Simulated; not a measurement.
Run this with the program, Python API and show what comes out.

The script, `analyse.py`:
```python
"""One SCF of Rb3Sb and its post-processing."""

from pathlib import Path
import warnings

import dft as az
import numpy as np
from pymatgen.core import Structure
from pymatgen.symmetry.analyzer import SpacegroupAnalyzer


def main() -> None:
    warnings.simplefilter("ignore", az.DeckWarning)

    rb3sb = (
        az.Lattice.fcc(8.86317)
        .space_group(225)
        .atom("Rb", [0.0, 0.0, 0.0])
        .atom("Rb", [0.25, 0.25, 0.75])
        .atom("Sb", [0.5, 0.0, 0.0])
        .primitive()
    )

    setup = (
        rb3sb.calculation()
        .functional("LDA")
        .basis(24 * az.Ry)
        .kpoints(density=2.8)
        .occupations("fixed")
        .scf(lower_state_search="light")
        .stress()
        .populations()
        .density()
        .electron_localization_function()
        .output_files(volumetric_format="npy")
    )
    result = setup.run()
    rep = result.report

    for key in ("converged", "n_iterations", "n_electrons", "n_kpoints", "n_pw", "n_symmetry_ops", "free_energy_ev", "fermi_energy_ev"):
        print(f"{key:18s} {rep[key]}")

    # principal values and the von Mises stress of the deviator
    principal = np.linalg.eigvalsh(np.array(rep["stress_gpa"]))
    mises = np.sqrt(0.5 * sum((principal[i] - principal[i - 1]) ** 2 for i in range(3)))
    print("principal stresses (GPa, compression positive):", np.round(principal, 3))
    print(f"mean {principal.mean():.3f} GPa, von Mises {mises:.3f} GPa, PV = {principal.mean() * rep['setup']['cell_volume_ang3'] / 160.21766:.4f} eV")

    for term in (az.EnergyTerm.SMEARING, az.EnergyTerm.DISPERSION):
        print(f"F without {term.name.lower()}: {az.free_energy_without(rep, term):.5f} eV")

    files = Path(result.write_results("tables"))
    print((files / "populations.tsv").read_text())

    final = Structure(result.lattice.cell_ang, [s.symbol for s in result.lattice.sites], [s.position_frac for s in result.lattice.sites])
    analyser = SpacegroupAnalyzer(final, symprec=0.01)
    standard = analyser.get_conventional_standard_structure()
    print(analyser.get_crystal_system(), analyser.get_space_group_symbol(), len(standard), "atoms in the conventional cell")
    print("a b c (A):", [round(x, 4) for x in standard.lattice.abc], " angles:", [round(x, 2) for x in standard.lattice.angles])
    print(f"mass density {float(final.density):.3f} g/cm^3")

    # count neighbours out to a fixed multiple of the shortest distance
    for index, (site, neighbours) in enumerate(zip(final, final.get_all_neighbors(5.5))):
        first = min(n.nn_distance for n in neighbours)
        shell = [n for n in neighbours if n.nn_distance < 1.1 * first]
        mean = sum(n.nn_distance for n in shell) / len(shell)
        print(f"atom {index} {site.specie.symbol}: {len(shell)} neighbours within 1.1 of the shortest distance, mean {mean:.3f} A")

    # ELF is 0.5 in a uniform gas and nears 1 where pairs localise
    folder = Path(result.write_results("elf"))
    elf = np.load(folder / "elf.npy")
    peak = np.unravel_index(elf.argmax(), elf.shape)
    print(f"largest ELF {elf.max():.3f} at grid fractions", np.round(np.array(peak) / elf.shape, 3))
    for level in (0.2, 0.5, 0.7, 0.8, 0.9):
        print(f"share of the cell with ELF over {level}: {np.mean(elf > level):.3f}")


if __name__ == "__main__":
    main()
```

```console
$ python analyse.py
converged          True
n_iterations       7
n_electrons        42.0
n_kpoints          8
n_pw               2277
n_symmetry_ops     48
free_energy_ev     -15849.62590598603
fermi_energy_ev    4.776077568724516
principal stresses (GPa, compression positive): [-1.341 -1.341 -1.341]
mean -1.341 GPa, von Mises 0.000 GPa, PV = -1.4569 eV
F without smearing: -15849.62591 eV
F without dispersion: -15849.62591 eV
# site	symbol	l	j	q
# orbitals = lowdin
# n_electrons = 42.000000
# spilling = 0.006643
0	Rb	0_4S	-	1.947266
0	Rb	0_5S	-	0.453201
0	Rb	1_4P	-	5.973774
1	Rb	0_4S	-	1.963596
1	Rb	0_5S	-	0.520593
1	Rb	1_4P	-	5.976407
2	Rb	0_4S	-	1.963596
2	Rb	0_5S	-	0.520593
2	Rb	1_4P	-	5.976407
3	Sb	0_5S	-	1.825551
3	Sb	1_5P	-	4.600744
3	Sb	2_4D	-	9.999246

cubic Fm-3m 16 atoms in the conventional cell
a b c (A): [8.8632, 8.8632, 8.8632]  angles: [90.0, 90.0, 90.0]
mass density 3.608 g/cm^3
atom 0 Rb: 8 neighbours within 1.1 of the shortest distance, mean 3.838 A
atom 1 Rb: 8 neighbours within 1.1 of the shortest distance, mean 3.838 A
atom 2 Rb: 8 neighbours within 1.1 of the shortest distance, mean 3.838 A
atom 3 Sb: 8 neighbours within 1.1 of the shortest distance, mean 3.838 A
largest ELF 0.883 at grid fractions [0.4 0.2 0.2]
share of the cell with ELF over 0.2: 0.492
share of the cell with ELF over 0.5: 0.296
share of the cell with ELF over 0.7: 0.116
share of the cell with ELF over 0.8: 0.071
share of the cell with ELF over 0.9: 0.000
```

Caveats:
- These settings explore the input space; cutoff and mesh may be short of convergence.
- The cutoff lies under the one recommended for these potentials.
- Under the recommended cutoff a pressure can be off by several GPa, even in sign.
- Under fixed occupations the level called the Fermi level is the highest filled one on the SCF mesh; off the mesh a filled band can lie a little above it.
- Only differences from the Fermi energy are physical; the zero of the scale is a convention.
- The fields are valence quantities on the plane-wave grid; their values near the nuclei depend on the potentials.
- This cell is a computed structure, which may not be the phase found in nature.
- The script silences the warnings on its input, which a real study should read.
- It ran for 3.2 s on 1 thread of Arm Neoverse V1, with other jobs on the host, peak memory 0.44 GiB.
